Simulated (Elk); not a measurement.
Co L3-edge absorption of Co

```
CELL_PARAMETERS angstrom
-1.40232 1.40232 1.40232
1.40232 -1.40232 1.40232
1.40232 1.40232 -1.40232
ATOMIC_POSITIONS crystal
Co 0.00000 0.00000 0.00000
```

Structure from Materials Project entry mp-2647057 (possibly hypothetical), not relaxed further.

Runs of this kind can end on a higher state of the open shell or of the magnetic order, so this needn't be the ground state of the method.

Method: Elk 11.2.3 with local patches, DFT, PBE, all-electron APW+lo, Dirac cores, scalar-relativistic bands with second-variational spin-orbit coupling.

Sampling and basis: a Γ-centred 16×16×16 k mesh, Fermi–Dirac smearing of 0.272 eV, R·Kmax = 8 on the mean sphere radius, lmax = 10, spin-polarised from start moments Co up, magnetisation along z, ending with a spin moment of 1.65 μB in the cell; no run of a second program bears this one out, and levels, gaps and moments can depend on Elk's basis and start; second-variational spin–orbit splittings of p shells run somewhat low.

The Co 2p shell is put among the bands by a local orbital, and Im ε is summed over dipole transitions between independent particles: no core hole and no many-body shifts, Lorentzian width 0.27 eV, then smoothed by a Gaussian of σ = 0.45 eV. The mean is that of the xx, yy and zz components. Energies count from the threshold (the core level to the lowest empty state), 757 eV on the Kohn–Sham scale; measured edges lie higher. Transitions from the deeper spin–orbit partner start 14.9 eV higher and lie outside the range shown. Heights depend on the basis, and the smearing of the occupations adds weight just under the threshold. Peak positions grow less certain, by 1 to 2 eV, past some 12 eV over an onset, and fine ripples come from the finite k mesh.

Intensity scaled to 100 at the maximum of the mean:

```json
{"E − threshold (eV)": "-1.4", "mean": "7"}
{"E − threshold (eV)": "-0.7", "mean": "20"}
{"E − threshold (eV)": "0.0", "mean": "60"}
{"E − threshold (eV)": "0.7", "mean": "100"}
{"E − threshold (eV)": "1.4", "mean": "76"}
{"E − threshold (eV)": "2.1", "mean": "39"}
{"E − threshold (eV)": "2.8", "mean": "25"}
{"E − threshold (eV)": "3.5", "mean": "19"}
{"E − threshold (eV)": "4.2", "mean": "14"}
{"E − threshold (eV)": "4.9", "mean": "11"}
{"E − threshold (eV)": "5.6", "mean": "9"}
{"E − threshold (eV)": "6.3", "mean": "8"}
{"E − threshold (eV)": "7.0", "mean": "11"}
{"E − threshold (eV)": "7.7", "mean": "16"}
{"E − threshold (eV)": "8.4", "mean": "17"}
{"E − threshold (eV)": "9.1", "mean": "15"}
{"E − threshold (eV)": "9.8", "mean": "14"}
{"E − threshold (eV)": "10.5", "mean": "14"}
{"E − threshold (eV)": "11.2", "mean": "13"}
{"E − threshold (eV)": "11.9", "mean": "13"}
{"E − threshold (eV)": "12.6", "mean": "12"}
{"E − threshold (eV)": "13.3", "mean": "13"}
```

(1) List the distinct peaks of the mean spectrum (prominence of 5 units or more within this range), on the full energy grid.

Results:

(1) 0.7 eV (100), 8.2 eV (18).

Timing: the Elk run behind this needed 15 min on one thread (processor not recorded). Command: `OMP_NUM_THREADS=1 elk`.
